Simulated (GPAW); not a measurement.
# TeRh (P6_3/mmc) in GPAW: equation of state

How stiff is TeRh in PBE, and what volume does it want? The cell is scaled to several volumes.

All numbers are computed with GPAW 26.7.0; they aren't measurements. Logs are shortened: lines on timing, memory, paths and dates and some standing lists are left out, and cuts for length are marked. The log counts tension as positive stress, the text compression.

## 1. Starting point

Symmetry: P6_3/mmc, No. 194, hexagonal system. Conventional cell: a = 3.990 Å, b = 3.990 Å, c = 5.660 Å, α = 90.00°, β = 90.00°, γ = 120.00°. Around Te (site symmetry -6m2) lie 6 Rh at 2.70 Å. Rh (site symmetry -3m) is surrounded by 6 Te at 2.70 Å and 2 Rh at 2.83 Å.

## 2. Equation of state, PBE

Contents of run.py:

```python
from ase import Atoms
from ase.eos import EquationOfState
from ase.io import Trajectory
from ase.units import GPa
from gpaw import GPAW, PW

atoms = Atoms(['Te', 'Te', 'Rh', 'Rh'],
              cell=[[3.99, 0.0, 0.0],
                    [-1.995, 3.4554413611, 0.0],
                    [0.0, 0.0, 5.66]],
              scaled_positions=[[0.6666666667, 0.3333333333, 0.75],
                                [0.3333333333, 0.6666666667, 0.25],
                                [0.0, 0.0, 0.5],
                                [0.0, 0.0, 0.0]],
              pbc=True)

traj = Trajectory('eos.traj', 'w')
volumes, energies = [], []
for x in [0.94, 0.96, 0.98, 1.0, 1.02, 1.04, 1.06]:
    a = atoms.copy()
    a.set_cell(atoms.cell * x**(1 / 3), scale_atoms=True)
    calc = GPAW(mode=PW(600),
                xc='PBE',
                kpts={'size': (8, 8, 5), 'gamma': True},
                occupations={'name': 'fermi-dirac', 'width': 0.05},
                nbands=38,
                convergence={'density': 1e-05, 'energy': 1e-05},
                maxiter=150,
                txt=f'eos-{x:.2f}.txt')
    a.calc = calc
    energies.append(a.get_potential_energy(force_consistent=True))
    volumes.append(a.get_volume())
    p = -a.get_stress()[:3].mean() / GPa
    calc.write(f'eos-{x:.2f}.gpw')
    traj.write(a)
    print(f'{x:.2f} {volumes[-1]:10.4f} A^3 {energies[-1]:14.6f} eV {p:9.3f} GPa', flush=True)

v0, e0, B = EquationOfState(volumes, energies, eos='birchmurnaghan').fit()
print(f'V0 = {v0:.4f} A^3, E0 = {e0:.6f} eV, B0 = {B / GPa:.2f} GPa')
```

Potentials or basis: GPAW PAW data sets (gpaw-data 1.2.1), pw.

Started as:

```
OMP_NUM_THREADS=1 python run.py
```

The program printed:

```text
__  _  _
 | _ |_)|_||  |
 |__||  | ||/\| - 26.7.0

Input parameters:
  mode=PW(ecut=600.0),
  convergence={'density': 1e-05, 'energy': 1e-05},
  kpts=MonkhorstPack(size=(8, 8, 5), gamma=True),
  maxiter=150,
  nbands=38,
  occupations=Occupations(name='fermi-dirac', width=0.05),
  xc=XC(name='PBE')

Diagonalizing LCAO Hamiltonian
Converting LCAO to pw mode

             Te

       RhTe

       Rh

Atoms  # Å, Bohr magnetons
|   | symbol |         x |        y |        z |    initial magnetic moments |
|---|--------|-----------|----------|----------|-----------------------------|
| 0 |     Te |  1.954274 | 1.128301 | 4.158343 | ( 0.0000,  0.0000,  0.0000) |
| 1 |     Te | -0.000000 | 2.256602 | 1.386114 | ( 0.0000,  0.0000,  0.0000) |
| 2 |     Rh |  0.000000 | 0.000000 | 2.772229 | ( 0.0000,  0.0000,  0.0000) |
| 3 |     Rh |  0.000000 | 0.000000 | 0.000000 | ( 0.0000,  0.0000,  0.0000) |

Unit cell  # Å
| periodic |         x |        y |        z |  lengths |     angles |
|----------|-----------|----------|----------|----------|------------|
|      yes |  3.908549 | 0.000000 | 0.000000 | 3.908549 |  90.000000 |
|      yes | -1.954274 | 3.384902 | 0.000000 | 3.908549 |  90.000000 |
|      yes |  0.000000 | 0.000000 | 5.544457 | 5.544457 | 120.000000 |

Number of symmetries: 12
Symmetry operations  # r_c * U_cc + t_c -> r_c
|    | kind |            matrix            |
|----|------|------------------------------|
|  0 |  σ   |  1, 1, 0,  0,-1, 0,  0, 0, 1 |
|  1 |  S6  |  1, 1, 0, -1, 0, 0,  0, 0,-1 |
|  2 |  E   |  1, 0, 0,  0, 1, 0,  0, 0, 1 |
|  3 |  C2  |  1, 0, 0, -1,-1, 0,  0, 0,-1 |
|  4 |  C2  |  0, 1, 0,  1, 0, 0,  0, 0,-1 |
|  5 |  C3  |  0, 1, 0, -1,-1, 0,  0, 0, 1 |
|  6 |  S6  |  0,-1, 0,  1, 1, 0,  0, 0,-1 |
|  7 |  σ   |  0,-1, 0, -1, 0, 0,  0, 0, 1 |
|  8 |  σ   | -1, 0, 0,  1, 1, 0,  0, 0, 1 |
|  9 |  i   | -1, 0, 0,  0,-1, 0,  0, 0,-1 |
| 10 |  C3  | -1,-1, 0,  1, 0, 0,  0, 0, 1 |
| 11 |  C2  | -1,-1, 0,  0, 1, 0,  0, 0,-1 |

BZ-sampling:
  Number of BZ points: 320
  Number of IBZ points: 40

  Monkhorst-Pack size: [8, 8, 5]
  Monkhorst-Pack shift: [0.0625, 0.0625, 0.0]

K-points  # in reciprocal-cell coordinates
|     |                                coordinates |     weight |
|-----|--------------------------------------------|------------|
|   0 | (  0.00000000,   0.00000000,   0.00000000) | 0.00312500 |
|   1 | (  0.00000000,   0.00000000,   0.20000000) | 0.00625000 |
|   2 | (  0.00000000,   0.00000000,   0.40000000) | 0.00625000 |
|   3 | (  0.12500000,   0.00000000,  -0.40000000) | 0.01875000 |
|   4 | (  0.12500000,   0.00000000,  -0.20000000) | 0.01875000 |
|   5 | (  0.12500000,   0.00000000,   0.00000000) | 0.01875000 |
|   6 | (  0.12500000,   0.00000000,   0.20000000) | 0.01875000 |
|   7 | (  0.12500000,   0.00000000,   0.40000000) | 0.01875000 |
|   8 | (  0.25000000,  -0.12500000,   0.00000000) | 0.01875000 |
|   9 | (  0.25000000,  -0.12500000,   0.20000000) | 0.03750000 |
| ... |                                            |            |
|  39 | (  0.50000000,   0.50000000,   0.40000000) | 0.01875000 |

Plane wave coefficients: 2462
Cutoff: 600.0 eV

Spin-components: 1 (collinear spins)
Bands:           38
Projectors:      22
Spin-degeneracy: 2
Datatype:        complex128

Parallelization:
  kpt:    1
  domain: 1
  band:   1

Density:
  Valence electrons: 42.0
  Components: 1
  Grid points: [24 24 32]
  Charge: 0.0  # |e|

Potential:
  Grid points: [24 24 32]

species:
  Te:
    name:    Tellurium
    Z:       52.0
    valence: 6
    core:    46
    charge:  0.0  # [|e|]
    compensation charges:
      type: gauss
      rc: 0.36  # [Å]
      lmax: 2
    cutoffs:
      filter: 2.09  # [Å]
      core: 3.17  # [Å]
    projectors
    | kind |    occ | energy [eV] | rcut [Å] |
    |------|--------|-------------|----------|
    |   5s |  2.000 |     -15.089 |    1.180 |
    |   5p |  4.000 |      -5.955 |    1.196 |
    |    s |        |      12.123 |    1.180 |
    |    p |        |      21.256 |    1.196 |
    |    d |        |       0.000 |    1.238 |

    Using partial waves for Te as LCAO basis

  Rh:
    name:    Rhodium
    Z:       45.0
    valence: 15
    core:    30
    charge:  0.0  # [|e|]
    compensation charges:
      type: gauss
      rc: 0.38  # [Å]
      lmax: 2
    cutoffs:
      filter: 2.48  # [Å]
      core: 2.35  # [Å]
    projectors
    | kind |    occ | energy [eV] | rcut [Å] |
    |------|--------|-------------|----------|
    |   5s |  1.000 |      -4.297 |    1.270 |
    |   4p |  6.000 |     -50.429 |    1.381 |
    |   5p |  0.000 |      -0.852 |    1.381 |
    |   4d |  8.000 |      -5.942 |    1.244 |
    |    s |        |      22.915 |    1.270 |
    |    d |        |      21.270 |    1.244 |

    Using partial waves for Rh as LCAO basis

Reference energy: -629850.660868  # eV

eigensolver:
  PPCG
  Converge bands: occupied
  niter=2

density mixing:
  MSR1-Mixer
  Pratt-step length: 0.05
  Maximum mixing coefficient: 0.75
  Old densities: 10
  SVD Regularization: 0.005
  Good broyden scale: 1.0
  Trust region scale: 1.0
  Backstep threshold: 4.0
  History deletion threshold: 6.0
  Fourier metric: weight=20.0, sigma=0.015

occupation numbers:
  Fermi-Dirac:
    width: 0.0500  # eV

poisson solver:
  ecut: 4800.0  # eV

xc functional:
  name: PBE with 2 nearest neighbor stencil

convergence criteria:
- Maximum integral of absolute [dens]ity change: 1e-05 electrons / valence electron
- Maximum [total energy] change in last 3 cyles: 1e-05 eV / valence electron
- Maximum integral of absolute [eigenst]ate change: 4e-08 eV^2 / valence electron
maximum number of iterations: 150

SCF iterations
|iter     | |      energy | eigst |  dens |
|---------|-|-------------|-------|-------|
|iter:   1| |  -21.881499 | +0.57 |       |
|iter:   2| |  -22.177682 | -1.20 | -1.31 |
|iter:   3| |-129369.831520 | +5.06 | -1.29 |
|iter:   4| |  -16.371252 | +2.54 | +1.21 |
|iter:   5| |  -21.778197 | +0.15 | -1.00 |
|iter:   6| |  -21.879519 | -1.62 | -1.83 |
|iter:   7| |  -21.882740 | -3.16 | -2.26 |
|iter:   8| |  -21.877570 | -4.11 | -2.39 |
|iter:   9| |  -21.877627 | -4.83 | -2.91 |
|iter:  10| |  -21.877671c| -5.66 | -3.27 |
|iter:  11| |  -21.877671c| -7.16 | -3.88 |
|iter:  12| |  -21.877671c| -7.74c| -4.23 |
|iter:  13| |  -21.877671c| -7.55c| -4.80 |
|iter:  14| |  -21.877671c| -8.73c| -5.47c|

Converged in 14 steps
Energy contributions relative to reference atoms: (reference = -629850.660868)

Energy contributions:
  Kinetic:          44.490942
  Coulomb:         -39.018913
  Zero:             -0.242622
  External:          0.000000
  Xc:              -27.095519
  Entropy:          -0.023117
  Spinorbit:         0.000000
  ----------------------------
  Free energy:     -21.889230
  Extrapolated:    -21.877671

dipole moment: (-11.635957, -20.154068, -16.506223)  # |e|*Ang

Fermi level: 11.464
Eigenvalues  # (at kpt = [0.000, 0.000, 0.000])
| band index |      eig [eV] | occ [0-2] |
|------------|---------------|-----------|
|          0 |       -35.296 |     2.000 |
|        ... |               |           |
|         12 |         7.792 |     2.000 |
|         13 |         7.792 |     2.000 |
|         14 |         8.427 |     2.000 |
|         15 |         8.427 |     2.000 |
|         16 |         9.899 |     2.000 |
|         17 |         9.900 |     2.000 |
|         18 |        10.376 |     2.000 |
|         19 |        10.376 |     2.000 |
|         20 |        11.868 |     0.001 |
|         21 |        12.374 |     0.000 |
|         22 |        13.830 |     0.000 |
|         23 |        14.737 |     0.000 |
|         24 |        14.737 |     0.000 |
|         25 |        16.694 |     0.000 |
|         26 |        16.891 |     0.000 |
|         27 |        16.891 |     0.000 |
|        ... |               |           |
|         37 |        23.404 |     0.000 |

No gap
No difference between direct/indirect transitions

Stress tensor  # eV/Ang^3
|         x |         y |         z |
|-----------|-----------|-----------|
| -0.106418 | -0.000000 |  0.000000 |
| -0.000000 | -0.106418 | -0.000000 |
|  0.000000 | -0.000000 | -0.101743 |

# Writing to eos-0.94.gpw (mode='')
```

Run time: 7.5 min. Hardware: 1 thread of AMD EPYC 7R13 (Zen 3), shared host; peak memory 0.41 GiB.

Results:

| Property | Result |
| --- | --- |
| Equilibrium volume | 20.38 Å³/atom |
| Bulk modulus at fixed shape and positions | 122 GPa |
| Pressure derivative of the bulk modulus | 5.1 |

Energy against volume, from the lowest point:
```
volume (Å³/atom)  energy (meV/atom)
          18.338              96.00
          18.729              60.08
          19.119              33.51
          19.509              15.24
          19.899               4.33
          20.289               0.00
          20.679               1.51
```

Caveat: the cell was scaled at fixed shape and fractional positions, which overstates the stiffness of a crystal with free parameters, most of all of layers and chains. The run has no spin-orbit coupling, so splittings on Te are missing.
